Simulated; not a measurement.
## Bands of CdAg

```
Cd Ag
1.0
     3.33000    0.00000    0.00000
     0.00000    3.33000    0.00000
     0.00000    0.00000    3.33000
Cd Ag
1 1
Cartesian
  1.6650 1.6650 1.6650
  0.0000 0.0000 0.0000
```

Atom numbers follow the list: Cd1, Ag2.

The cell is COD entry 9008796, as deposited and not checked against the literature; nothing was relaxed.

These are results of DFT, PBE, all-electron LAPW, Dirac equation with spin-orbit coupling, not measurements.

Numerical set-up: a Γ-centred 12×12×12 k mesh, Fermi–Dirac smearing of 0.05 eV, basis error target 0.25 meV/atom, no spin polarisation.

Points in fractions of the reciprocal vectors of this cell: Γ (0, 0, 0), X (0, 0.5, 0), M (0.5, 0.5, 0), R (0.5, 0.5, 0.5). The path runs Γ–X–M–Γ–R–X–R–M. Energies are in eV from the Fermi level; (×n) counts levels within 4 meV of each other, which need not be degenerate by symmetry.

(1) Metal or insulator at this level of theory?

(2) Tabulate bands 45 to 51, counted from the lowest band of the run, along the path.

## Answers

(1) No gap opens: metallic or semimetallic.

(2) 
```csv
k (1/Å),point,band 45,band 46,band 47,band 48,band 49,band 50,band 51
0.00,Γ,-4.36,-4.36,-4.06,-4.06,4.58,4.58,5.25
0.19,,-4.39,-4.39,-4.11,-4.11,3.82,3.82,5.13
0.38,,-4.50,-4.50,-4.22,-4.22,1.80,1.80,5.86
0.57,,-4.66,-4.66,-4.31,-4.31,-0.24,-0.24,7.04
0.75,,-4.69,-4.69,-4.37,-4.37,-1.98,-1.98,8.53
0.94,X,-4.67,-4.67,-4.39,-4.39,-2.83,-2.83,10.04
1.13,,-4.42,-4.42,-4.18,-4.18,-2.78,-2.78,8.25
1.32,,-4.38,-4.38,-3.53,-3.53,-2.62,-2.62,5.95
1.51,,-4.31,-4.31,-2.75,-2.75,-2.30,-2.30,3.89
1.70,,-4.11,-4.11,-1.92,-1.92,-1.78,-1.78,2.22
1.89,M,-3.97,-3.97,-1.45,-1.45,-1.42,-1.42,1.45
2.15,,-4.18,-4.18,-3.05,-3.05,-0.79,-0.79,1.75
2.42,,-4.46,-4.46,-4.29,-4.29,0.65,0.65,2.11
2.69,,-4.56,-4.56,-4.26,-4.26,2.39,2.39,2.88
2.95,,-4.41,-4.41,-4.15,-4.15,3.92,3.92,4.27
3.22,Γ,-4.36,-4.36,-4.06,-4.06,4.58,4.58,5.25
3.55,,-4.42,-4.42,-4.20,-4.20,4.03,4.03,4.44
3.87,,-4.53,-4.53,-4.41,-4.41,3.17,3.17,3.46
4.20,,-4.41,-4.41,-3.01,-3.01,2.63,2.63,2.82
4.53,,-4.12,-4.12,0.09,0.09,2.78,2.78,2.92
4.86,R,-4.00,-4.00,2.44,2.44,3.95,3.95,4.12
5.12,,-4.05,-4.05,1.25,1.25,1.51,1.51,3.37
5.39,,-4.20,-4.20,-0.79,-0.79,-0.68,-0.68,4.35
5.66,,-4.37,-4.37,-2.52,-2.52,-2.11,-2.11,6.00
5.92,,-4.41,-4.41,-3.85,-3.85,-2.71,-2.71,8.13
6.19,X,-4.67,-4.67,-4.39,-4.39,-2.83,-2.83,10.04
7.52,R,-4.00,-4.00,2.44,2.44,3.95,3.95,4.12
7.71,,-4.00,-4.00,2.16,2.16,2.62,2.62,2.64
7.90,,-4.01,-4.01,1.17,1.17,1.18,1.18,1.79
8.09,,-4.01,-4.01,-0.08,-0.08,-0.08,-0.08,1.58
8.28,,-4.00,-4.00,-1.05,-1.05,-1.03,-1.03,1.48
8.47,M,-3.97,-3.97,-1.45,-1.45,-1.42,-1.42,1.45
```

Run time: the run behind this (2 atoms in its input) took 6.9 min on one thread of Arm Neoverse V1, with a peak memory of 1.1 GiB. Command: `dft run input.yaml --threads 1 --pin off --max-ram 2048MiB --backend cpu --events-out ev --progress --plain --runs-dir out`. The host was shared, so the time is rough. The program was a development build.
